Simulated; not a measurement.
The system is Zr2H2Pd.

```xyz
5
Lattice="-1.5947 1.5947 6.4227 1.5947 -1.5947 6.4227 1.5947 1.5947 -6.4227" Properties=species:S:1:pos:R:3 pbc="T T T"
Pd    0.0000    0.0000    0.0000
Zr    0.0000    0.0000    4.5811
Zr    0.0000    0.0000    8.2642
H     1.5947    0.0000    3.2113
H     0.0000    1.5947    3.2113
```

The cell comes from a database or a generator and needn't be the stable form of this composition.

Base run:

- Program: an electronic-structure code
- Functional: r2SCAN
- Potentials or basis: built-in PAW
- Cutoff: 500 eV (not typed: the program's choice for these potentials)
- k mesh: 12 × 12 × 12
- Occupations: fermi-dirac, width 0.05 eV
- Spin: no spin polarisation

Its results: band gap on the k mesh none (metal or under the smearing width); pressure -2.1 GPa; largest force 0.005 eV/Å.

**Question.** The run is repeated on the same cell with these changes: functional from r2SCAN to LDA; cutoff from 500 eV (not typed: the program's choice for these potentials) to 420 eV (not typed: the program's choice for these potentials). What comes out?

**Answer.** Band gap on the k mesh none (metal or under the smearing width); pressure -8.9 GPa; largest force 0.157 eV/Å.

Caveats: the PAW data sets come from PBE, with cores solved anew for the run's functional, which leaves a small shift of forces and pressure.

Wall time of the runs with 5 atoms in the input: LDA band structure, 18 s; r2SCAN band structure, 34 s. They ran on 2 threads of Arm Neoverse V1. Launch command: `dft run input.yaml --threads 2 --pin off --max-ram 5632MiB --backend cpu --events-out ev --progress --plain --runs-dir out`. This isn't a like-for-like benchmark. The hosts were shared, so the times are rough. The program was a development build.
